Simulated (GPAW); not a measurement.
The system is ZrSeS.

```xyz
3
Lattice="3.7500 0.0000 0.0000 -1.8750 3.2476 0.0000 0.0000 0.0000 6.2348" Properties=species:S:1:pos:R:3 pbc="T T T"
Zr    0.0000    0.0000    0.0780
Se    1.8750    1.0825    4.6972
S     0.0000    2.1651    1.4596
```

The cell comes from a database or a generator and needn't be the stable form of this composition.

Base run:

* Program: GPAW 26.7.0
* Functional: PBEsol
* Potentials or basis: PAW data sets generated in the run's folder for this functional
* Cutoff: 600 eV
* Basis: pw
* k mesh: 7 × 7 × 4
* Occupations: fermi-dirac, width 0.05 eV
* Spin: no spin polarisation

Its results: band gap on the k mesh 0.66 eV, indirect (least direct gap 1.21 eV); pressure -2.6 GPa; largest force 0.200 eV/Å.

**Question.** The run is repeated on the same cell with these changes: hubbard terms from none to Zr d U = 8 eV. What comes out?

**Answer.** Band gap on the k mesh 1.89 eV, indirect (least direct gap 2.77 eV); pressure 4.4 GPa; largest force 0.717 eV/Å.

The U term pushes filled and empty states of the shell apart.

Caveats: this functional lacks dispersion, which binds the layers, so the pressure and a relaxed spacing across them are unreliable.

A k mesh can miss the band edges.

Wall-clock times with 3 atoms in the input: PBEsol band structure, 2 min; PBEsol+U band structure, 2.2 min. They ran on one thread of Arm Neoverse V1. Each time covers all that its run computed. The hosts were shared, so the times are rough.
